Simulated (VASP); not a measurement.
# MgSe: electron-phonon matrix elements along a path, 4 variants

MgSe, Fm-3m (no. 225), 2 atoms in the cell. LDA, electron-phonon matrix elements; PAW potentials Se, Mg (LDA set).

| Variation | Matrix elements (ELPH_DECOMPOSE) | Coupling from Gamma to X, over all modes and the final bands (meV) | Coupling from Gamma to L, over all modes and the final bands (meV) | Coupling from Gamma to K, over all modes and the final bands (meV) | Coupling from Gamma to W, over all modes and the final bands (meV) | Final bands summed | Time (s) |
|---|---|---|---|---|---|---|---|
| highest valence state at Gamma | VDPR | 349 | 432 | 375 | 371 | 4 | 54 |
| lowest conduction state at Gamma | VDPR | 184 | 164 | 171 | 156 | 4 | 55 |
| highest valence state at Gamma, pseudo matrix elements | VDQ | 241 | 346 | 286 | 285 | 4 | 54 |
| lowest conduction state at Gamma, pseudo matrix elements | VDQ | 94 | 155 | 125 | 129 | 4 | 55 |

Limits: The force constants come from a small supercell; values that sum over different numbers of final bands can't be compared.

## Input of the first row

INCAR.step1:
```
PREC = Accurate ; ENCUT = 300
EDIFF = 1E-8 ; LREAL = F
LASPH = T ; LWAVE = F
LCHARG = F ; ALGO = Normal
NELM = 100 ; ISMEAR = 0
SIGMA = 0.01 ; EFERMI = MIDGAP
GGA = CA ; IBRION = 2
ISIF = 3 ; NSW = 60
EDIFFG = -0.001
```

INCAR.step2, as INCAR.step1 but for:
```
- IBRION = 2
- ISIF = 3
- NSW = 60
- EDIFFG = -0.001
+ LEPSILON = T
```

INCAR.step3:
```
PREC = Accurate ; ENCUT = 300
EDIFF = 1E-6 ; LREAL = F
LASPH = T ; LWAVE = F
LCHARG = F ; ALGO = Normal
NELM = 100 ; ISMEAR = 0
SIGMA = 0.01 ; EFERMI = MIDGAP
GGA = CA ; IBRION = 6
NFREE = 2 ; POTIM = 0.015
NSW = 1 ; ELPH_POT_GENERATE = T
ELPH_POT_LATTICE = 0.0000000000 2.6916474214 2.6916474214 2.6916474214 0.0000000000 2.6916474214 2.6916474214 2.6916474214 0.0000000000 ; PHON_DIELECTRIC = 6.67959 0.00000 0.00000 0.00000 6.67959 0.00000 0.00000 0.00000 6.67959
PHON_BORN_CHARGES = -2.40039 0.00000 0.00000 0.00000 -2.40039 0.00000 0.00000 0.00000 -2.40039 2.40039 0.00000 0.00000 0.00000 2.40039 0.00000 0.00000 0.00000 2.40039 ; KPAR = 2
```

INCAR.step4:
```
PREC = Accurate ; ENCUT = 300
EDIFF = 1E-8 ; LREAL = F
LASPH = T ; LWAVE = F
LCHARG = F ; ALGO = Normal
NELM = 100 ; ISMEAR = 0
SIGMA = 0.01 ; EFERMI = MIDGAP
GGA = CA ; ELPH_RUN = T
ELPH_DRIVER = MELS ; ELPH_DECOMPOSE = VDPR
ELPH_SELFEN_IKPT = 1 ; ELPH_SELFEN_BAND_START = 1
ELPH_SELFEN_BAND_STOP = 4 ; ELPH_NBANDS = 4
ELPH_IGNORE_IMAG_PHONONS = T
```

KPOINTS.step1:
```
k-points
0
Gamma
  10 10 10
```

KPOINTS.step3:
```
Automatic mesh
0
Gamma
  2 2 2
  0 0 0
```

KPOINTS.step4:
```
k-points
0
Gamma
  6 6 6
```

KPOINTS_ELPH:
```
path GXWKGLUWLK,UX
11
line-mode
reciprocal
 0.0000000000  0.0000000000  0.0000000000  G
 0.5000000000  0.0000000000  0.5000000000  X

 0.5000000000  0.0000000000  0.5000000000  X
 0.5000000000  0.2500000000  0.7500000000  W

 0.5000000000  0.2500000000  0.7500000000  W
 0.3750000000  0.3750000000  0.7500000000  K

 0.3750000000  0.3750000000  0.7500000000  K
[... 10 lines left out ...]

 0.5000000000  0.2500000000  0.7500000000  W
 0.5000000000  0.5000000000  0.5000000000  L

 0.5000000000  0.5000000000  0.5000000000  L
 0.3750000000  0.3750000000  0.7500000000  K

 0.6250000000  0.2500000000  0.6250000000  U
 0.5000000000  0.0000000000  0.5000000000  X
```

POSCAR.step1:
```
MgSe
1.0
    0.0000000000      2.7255000000      2.7255000000
    2.7255000000      0.0000000000      2.7255000000
    2.7255000000      2.7255000000      0.0000000000
Se Mg
1 1
Direct
    0.5000000000      0.5000000000      0.5000000000
    0.0000000000      0.0000000000      0.0000000000
```

POSCAR.step2:
```
Se Mg
 1.0000000000000000
     0.0000000000000000    2.6916474213630170    2.6916474213630170
     2.6916474213630170    0.0000000000000000    2.6916474213630170
     2.6916474213630170    2.6916474213630170    0.0000000000000000
 Se  Mg
   1   1
Direct
  0.5000000000000000  0.5000000000000000  0.5000000000000000
  0.0000000000000000  0.0000000000000000 -0.0000000000000000
```

POSCAR.step3:
```
Se Mg
 1.0000000000000000
     0.0000000000000000    5.3832948427260341    5.3832948427260341
     5.3832948427260341    0.0000000000000000    5.3832948427260341
     5.3832948427260341    5.3832948427260341    0.0000000000000000
 Se  Mg
   8   8
Direct
  0.2500000000000000  0.2500000000000000  0.2500000000000000
  0.2500000000000000  0.2500000000000000  0.7500000000000000
  0.2500000000000000  0.7500000000000000  0.2500000000000000
  0.2500000000000000  0.7500000000000000  0.7500000000000000
  0.7500000000000000  0.2500000000000000  0.2500000000000000
  0.7500000000000000  0.2500000000000000  0.7500000000000000
  0.7500000000000000  0.7500000000000000  0.2500000000000000
  0.7500000000000000  0.7500000000000000  0.7500000000000000
  0.0000000000000000  0.0000000000000000 -0.0000000000000000
  0.0000000000000000  0.0000000000000000  0.4999999999999999
  0.0000000000000000  0.4999999999999999 -0.0000000000000000
  0.0000000000000001  0.5000000000000000  0.4999999999999998
  0.4999999999999999  0.0000000000000000 -0.0000000000000000
  0.5000000000000000  0.0000000000000001  0.4999999999999998
  0.4999999999999999  0.4999999999999999 -0.0000000000000000
  0.4999999999999999  0.4999999999999999  0.4999999999999999
```

Commands (each step's output is kept before the next begins):
```
cat potpaw_LDA.64/Se/POTCAR potpaw_LDA.64/Mg/POTCAR > POTCAR
cp INCAR.step1 INCAR
cp KPOINTS.step1 KPOINTS
cp POSCAR.step1 POSCAR
mpirun -np 4 vasp_std > vasp.out
cp CONTCAR POSCAR
cp INCAR.step2 INCAR
cp POSCAR.step2 POSCAR
mpirun -np 4 vasp_std > vasp.out
cp INCAR.step3 INCAR
cp KPOINTS.step3 KPOINTS
cp POSCAR.step3 POSCAR
mpirun -np 4 vasp_std > vasp.out
cp CONTCAR_ELPH POSCAR
cp INCAR.step4 INCAR
cp KPOINTS.step4 KPOINTS
mpirun -np 4 vasp_std > vasp.out
```

Changes of the last row against the first:
```
(step 4)
- ELPH_DECOMPOSE = VDPR
- ELPH_SELFEN_BAND_STOP = 4
- ELPH_NBANDS = 4
+ ELPH_DECOMPOSE = VDQ
+ ELPH_SELFEN_BAND_STOP = 8
+ ELPH_NBANDS = 8
```

VASP 6.6.1 took 54 s on 4 cores (Intel Xeon 6975P-C (Granite Rapids)), a shared host.
